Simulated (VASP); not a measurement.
# Mg3Sb2 (P-3m1) in VASP: notebook, part 2 of 2

VASP 6.6.1.

## Step 3: Band structure, PBE

Contents of INCAR:

```
PREC = Accurate ; ENCUT = 500
EDIFF = 1E-6 ; ISMEAR = -1
SIGMA = 0.05 ; LREAL = False
LASPH = True ; NELM = 60
ALGO = Normal ; ISIF = 2
LWAVE = False ; LCHARG = False
GGA = PE
```

Contents of KPOINTS:

```
Automatic mesh
0
Gamma
  7 7 4
```

Contents of POSCAR:

```
Mg3Sb2
1.0
    4.5820000000      0.0000000000      0.0000000000
   -2.2910000000      3.9681284001      0.0000000000
    0.0000000000      0.0000000000      7.2440000000
Sb Mg
2 3
Direct
    0.6666666667      0.3333333333      0.7650000000
    0.3333333333      0.6666666667      0.2350000000
    0.0000000000      0.0000000000      0.0000000000
    0.6666666667      0.3333333333      0.3700000000
    0.3333333333      0.6666666667      0.6300000000
```

Contents of KPOINTS_OPT:

```
path GMKGALHA,LM,KH
20
line-mode
reciprocal
 0.0000000000  0.0000000000  0.0000000000  G
 0.5000000000  0.0000000000  0.0000000000  M

 0.5000000000  0.0000000000  0.0000000000  M
 0.3333333333  0.3333333333  0.0000000000  K

 0.3333333333  0.3333333333  0.0000000000  K
 0.0000000000  0.0000000000  0.0000000000  G

 0.0000000000  0.0000000000  0.0000000000  G
 0.0000000000  0.0000000000  0.5000000000  A

 0.0000000000  0.0000000000  0.5000000000  A
 0.5000000000  0.0000000000  0.5000000000  L

 0.5000000000  0.0000000000  0.5000000000  L
 0.3333333333  0.3333333333  0.5000000000  H

 0.3333333333  0.3333333333  0.5000000000  H
 0.0000000000  0.0000000000  0.5000000000  A

 0.5000000000  0.0000000000  0.5000000000  L
 0.5000000000  0.0000000000  0.0000000000  M

 0.3333333333  0.3333333333  0.0000000000  K
 0.3333333333  0.3333333333  0.5000000000  H
```

Potentials or basis: VASP PAW PBE potentials, release 54 (Sb, Mg).

Launch:

```sh
$ cat potpaw_PBE.54/Sb/POTCAR potpaw_PBE.54/Mg/POTCAR > POTCAR
$ mpirun -np 1 vasp_std > vasp.out
```

OUTCAR:

```text
PREC = Accurate
   ENCUT = 500
   EDIFF = 1E-6
   ISMEAR = -1
   LREAL = False
   LASPH = True
   NELM = 60
   ISIF = 2
   GGA = PE

 ion  position               nearest neighbor table
   1  0.667  0.333  0.765-   5 2.82   5 2.82   5 2.82   4 2.86   3 3.15   3 3.15   3 3.15
   2  0.333  0.667  0.235-   4 2.82   4 2.82   4 2.82   5 2.86   3 3.15   3 3.15   3 3.15
   3  0.000  0.000  0.000-   1 3.15   2 3.15   2 3.15   1 3.15   1 3.15   2 3.15
   4  0.667  0.333  0.370-   2 2.82   2 2.82   2 2.82   1 2.86   5 3.25   5 3.25   5 3.25
   5  0.333  0.667  0.630-   1 2.82   1 2.82   1 2.82   2 2.86   4 3.25   4 3.25   4 3.25

  LATTYP: Found a hexagonal cell.
 ALAT       =     4.5820000000
 C/A-ratio  =     1.5809690092

  Lattice vectors:

 A1 = (   4.5820000000,   0.0000000000,   0.0000000000)
 A2 = (  -2.2910000000,   3.9681284001,   0.0000000000)
 A3 = (   0.0000000000,   0.0000000000,   7.2440000000)

Analysis of symmetry for initial positions (statically):
=====================================================================
 Subroutine PRICEL returns:
 Original cell was already a primitive cell.

 Routine SETGRP: Setting up the symmetry group for a
 hexagonal supercell.

 Subroutine GETGRP returns: Found 12 space group operations
 (whereof 12 operations were pure point group operations)
 out of a pool of 24 trial point group operations.

The static configuration has the point symmetry D_3d.

Analysis of symmetry for dynamics (positions and initial velocities):
=====================================================================
 Subroutine PRICEL returns:
 Original cell was already a primitive cell.

 Routine SETGRP: Setting up the symmetry group for a
 hexagonal supercell.

 Subroutine GETGRP returns: Found 12 space group operations
 (whereof 12 operations were pure point group operations)
 out of a pool of 24 trial point group operations.

The dynamic configuration has the point symmetry D_3d.

 Subroutine INISYM returns: Found 12 space group operations
[... 137 lines left out ...]
 maximum number of plane-waves:      3417
 NGX is ok and might be reduce to    36
   NGX = 17   NGY = 17   NGZ = 27

 number of electron      15.9999999 magnetization

 Free energy of the ion-electron system (eV)
  ---------------------------------------------------
  ext. energy  EPLUGINS =         0.00000000
  ---------------------------------------------------
  free energy    TOTEN  =       -14.60396358 eV

  energy without entropy =      -14.60348230  energy(sigma->0) =      -14.60372294

 E-fermi :   4.4656     XC(G=0):  -8.7633

 val. band max:        4.3407620060   @ k =   0.0000   0.0000   0.0000
 cond. band min:       4.6830678284   @ k =   0.0000   0.4286   0.2500
 fundamental gap:      0.3423058225
 Fermi energy:         4.4656484696

 k-point     1 :       0.0000    0.0000    0.0000
  band No.  band energies     occupation
      1      -5.8631      2.00000
      2      -4.6478      2.00000
      3      -0.4912      2.00000
      4       3.3073      2.00000
      5       3.3073      2.00000
      6       4.0256      1.99970
      7       4.0256      1.99970
      8       4.3408      1.84796
      9       5.5072      0.00000
     10       5.6805      0.00000
     11       7.4802      0.00000
     12       7.4802      0.00000
[... 331 lines left out ...]
 k-point    24 :       0.4286   -0.0000    0.5000
  band No.  band energies     occupation
      1      -4.6397      2.00000
      2      -4.6070      2.00000
      3      -0.3182      2.00000
      4      -0.0571      2.00000
      5       2.6421      2.00000
      6       2.6966      2.00000
      7       2.7276      2.00000
      8       2.8751      2.00000
      9       4.8414      0.00109
     10       5.8456      0.00000
     11       6.3044      0.00000
     12       6.8689      0.00000

 [... further k-points ...]

------------------------ aborting loop because EDIFF is reached ----------------------------------------

  FORCE on cell =-STRESS in cart. coord.  units (eV):
  Direction    XX          YY          ZZ          XY          YZ          ZX
  --------------------------------------------------------------------------------------
  -------------------------------------------------------------------------------------
  Total        0.5932859      0.5932859      1.1729862      0.0000000      0.0000000     -0.0000000
  in kB        7.2169777      7.2169777     14.2686941      0.0000000      0.0000000     -0.0000000
  external PRESSURE =       9.5675498 kB  Pullay stress =       0.0000000 kB

 VOLUME and BASIS-vectors are now :
 -----------------------------------------------------------------------------
  energy-cutoff  :      500.00
  volume of cell :      131.71
      direct lattice vectors                 reciprocal lattice vectors
     4.582000000  0.000000000  0.000000000     0.218245308  0.126003987  0.000000000
    -2.291000000  3.968128400  0.000000000     0.000000000  0.252007974  0.000000000
     0.000000000  0.000000000  7.244000000     0.000000000  0.000000000  0.138045279

 POSITION                                       TOTAL-FORCE (eV/Angst)
 -----------------------------------------------------------------------------------
      2.29100      1.32271      5.54166         0.000000      0.000000      0.497777
     -0.00000      2.64542      1.70234        -0.000000     -0.000000     -0.497777
      0.00000      0.00000      0.00000        -0.000000      0.000000      0.000000
      2.29100      1.32271      2.68028         0.000000      0.000000     -0.152589
     -0.00000      2.64542      4.56372         0.000000     -0.000000      0.152589
 -----------------------------------------------------------------------------------
    total drift:                               -0.000000     -0.000000      0.000000

  FREE ENERGIE OF THE ION-ELECTRON SYSTEM (eV)
  ---------------------------------------------------
  free  energy   TOTEN  =       -14.6039635843 eV

  energy  without entropy=      -14.6034822993  energy(sigma->0) =      -14.60372294
```

OSZICAR:

```text
N       E                     dE             d eps       ncg     rms          rms(c)
DAV:   1     0.489290864726E+02    0.48929E+02   -0.51158E+03   672   0.974E+02
DAV:   2    -0.112850507179E+02   -0.60214E+02   -0.55358E+02   872   0.139E+02
DAV:   3    -0.151475039270E+02   -0.38625E+01   -0.37668E+01   864   0.371E+01
DAV:   4    -0.152142658285E+02   -0.66762E-01   -0.66596E-01   784   0.542E+00
DAV:   5    -0.152152964106E+02   -0.10306E-02   -0.10305E-02   836   0.823E-01    0.443E+00
DAV:   6    -0.147102674356E+02    0.50503E+00   -0.69669E-01   732   0.386E+00    0.274E+00
DAV:   7    -0.146049261047E+02    0.10534E+00   -0.48926E-01   784   0.337E+00    0.104E+00
DAV:   8    -0.146040227325E+02    0.90337E-03   -0.28288E-02   744   0.101E+00    0.104E-01
DAV:   9    -0.146038924231E+02    0.13031E-03   -0.79270E-04   836   0.196E-01    0.287E-02
DAV:  10    -0.146039657840E+02   -0.73361E-04   -0.16884E-04   748   0.782E-02    0.261E-02
[... 50 further cycles ...]
DAV:   7     0.711445303446E+01   -0.17098E-04      796
DAV:   8     0.711445250112E+01   -0.53334E-06      492
       N       E                     dE             ncg
DAV:   1     0.783113165358E+04   -0.47782E+04      288
DAV:   2     0.721688753298E+04   -0.61424E+03      332
DAV:   3     0.718103212732E+04   -0.35855E+02      368
DAV:   4     0.718048249841E+04   -0.54963E+00      324
DAV:   5     0.718047459182E+04   -0.79066E-02      348
DAV:   6     0.718047440076E+04   -0.19106E-03      324
DAV:   7     0.718047439476E+04   -0.60026E-05      352
DAV:   8     0.718047439458E+04   -0.17981E-06      208
```

Run time: 68 s. Hardware: 1 thread of Intel Xeon 6975P-C (Granite Rapids), shared host; peak memory 0.29 GiB.

What came out:

```
Free energy             : -14.6040 eV
Pressure                : 1.0 GPa
Largest force           : 0.498 eV/Å
Band gap on the k mesh  : 0.34 eV, indirect (least direct gap 1.17 eV)
Band gap along the path : 0.27 eV, indirect (least direct gap 1.17 eV)
```

Forces on the atoms (eV/Å):
```
Sb   0.000  0.000  0.498
Sb   0.000  0.000 -0.498
Mg   0.000  0.000  0.000
Mg   0.000  0.000 -0.153
Mg   0.000  0.000  0.153
```

Stress tensor (GPa, compression positive):
```
0.72 0.00 0.00
0.00 0.72 0.00
0.00 0.00 1.43
```

Levels at the corners of the path, in eV from the valence-band top:
| point | band 5 | band 6 | band 7 | band 8 | band 9 | band 10 | band 11 | band 12 |
| --- | --- | --- | --- | --- | --- | --- | --- | --- |
| Γ | -1.03 | -0.32 | -0.32 | 0.00 | 1.17 | 1.34 | 3.14 | 3.14 |
| M | -3.14 | -2.21 | -2.17 | -0.82 | 0.54 | 2.06 | 2.13 | 2.89 |
| M | -3.14 | -2.21 | -2.17 | -0.82 | 0.54 | 2.06 | 2.13 | 2.89 |
| K | -3.52 | -2.47 | -2.47 | -2.43 | 0.27 | 4.24 | 4.50 | 4.50 |
| K | -3.52 | -2.47 | -2.47 | -2.43 | 0.27 | 4.24 | 4.50 | 4.50 |
| Γ | -1.03 | -0.32 | -0.32 | 0.00 | 1.17 | 1.34 | 3.14 | 3.14 |
| Γ | -1.03 | -0.32 | -0.32 | 0.00 | 1.17 | 1.34 | 3.14 | 3.14 |
| A | -0.77 | -0.77 | -0.60 | -0.60 | 1.87 | 1.96 | 2.83 | 2.83 |
| A | -0.77 | -0.77 | -0.60 | -0.60 | 1.87 | 1.96 | 2.83 | 2.83 |
| L | -1.68 | -1.65 | -1.61 | -1.47 | 0.49 | 1.42 | 1.83 | 2.39 |
| L | -1.68 | -1.65 | -1.61 | -1.47 | 0.49 | 1.42 | 1.83 | 2.39 |
| H | -3.81 | -3.31 | -0.94 | -0.94 | 1.94 | 1.94 | 2.47 | 2.65 |
| H | -3.81 | -3.31 | -0.94 | -0.94 | 1.94 | 1.94 | 2.47 | 2.65 |
| A | -0.77 | -0.77 | -0.60 | -0.60 | 1.87 | 1.96 | 2.83 | 2.83 |
| L | -1.68 | -1.65 | -1.61 | -1.47 | 0.49 | 1.42 | 1.83 | 2.39 |
| M | -3.14 | -2.21 | -2.17 | -0.82 | 0.54 | 2.06 | 2.13 | 2.89 |
| K | -3.52 | -2.47 | -2.47 | -2.43 | 0.27 | 4.24 | 4.50 | 4.50 |
| H | -3.81 | -3.31 | -0.94 | -0.94 | 1.94 | 1.94 | 2.47 | 2.65 |

Caveat: spin-orbit coupling is left out, which moves the levels of the heavy elements.
